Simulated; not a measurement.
Cell and atoms are relaxed with the symmetry kept. Start:

```cif
data_structure
_symmetry_space_group_name_H-M 'I4/mmm'
_symmetry_Int_Tables_number 139
_cell_length_a 3.8710
_cell_length_b 3.8710
_cell_length_c 12.7020
_cell_angle_alpha 90.000
_cell_angle_beta 90.000
_cell_angle_gamma 90.000
_cell_volume 190.33
loop_
_atom_site_label
_atom_site_type_symbol
_atom_site_symmetry_multiplicity
_atom_site_Wyckoff_symbol
_atom_site_fract_x
_atom_site_fract_y
_atom_site_fract_z
_atom_site_occupancy
Sr1 Sr 4 e 0.00000 0.00000 0.35380 1
Ru1 Ru 2 a 0.00000 0.00000 0.00000 1
O1 O 4 c 0.00000 0.50000 0.00000 1
O2 O 4 e 0.00000 0.00000 0.16300 1
```

The calculation used DFT PBE, scalar-relativistic, plane waves, PAW.

Plane waves to 420 eV, a k mesh through Γ of 14×14×14 on the computed 7-atom cell and Gaussian smearing (0.10 eV); collinear spin from starting moments 0 0 0.46 0 0 0 0 μB.

**Question.** What does it relax to?

**Answer.** The volume rises by 0.26 Å³/atom to 13.85 Å³/atom, and the energy falls by 3.1 meV/atom. The cell ends with a moment of 0.35 μB (only this magnetic start was tried). Final structure:
```
CELL_PARAMETERS angstrom
-1.94009 1.94009 6.44020
1.94009 -1.94009 6.44020
1.94009 1.94009 -6.44020
ATOMIC_POSITIONS crystal
Sr 0.35236 0.35236 0.00000
Sr 0.64764 0.64764 0.00000
Ru 0.00000 0.00000 0.00000
O 0.50000 0.00000 0.50000
O 0.00000 0.50000 0.50000
O 0.16253 0.16253 0.00000
O 0.83747 0.83747 0.00000
```

A run of the PBE cell relaxation behind this (7 atoms in its input) took 18 min of wall time on 2 threads of Arm Neoverse V1, with a peak memory of 1.3 GiB. Command: `dft run input.yaml --threads 2 --pin off --max-ram 5120MiB --backend cpu --events-out ev --progress --plain --runs-dir out`. The host was shared, and the program was a development build.
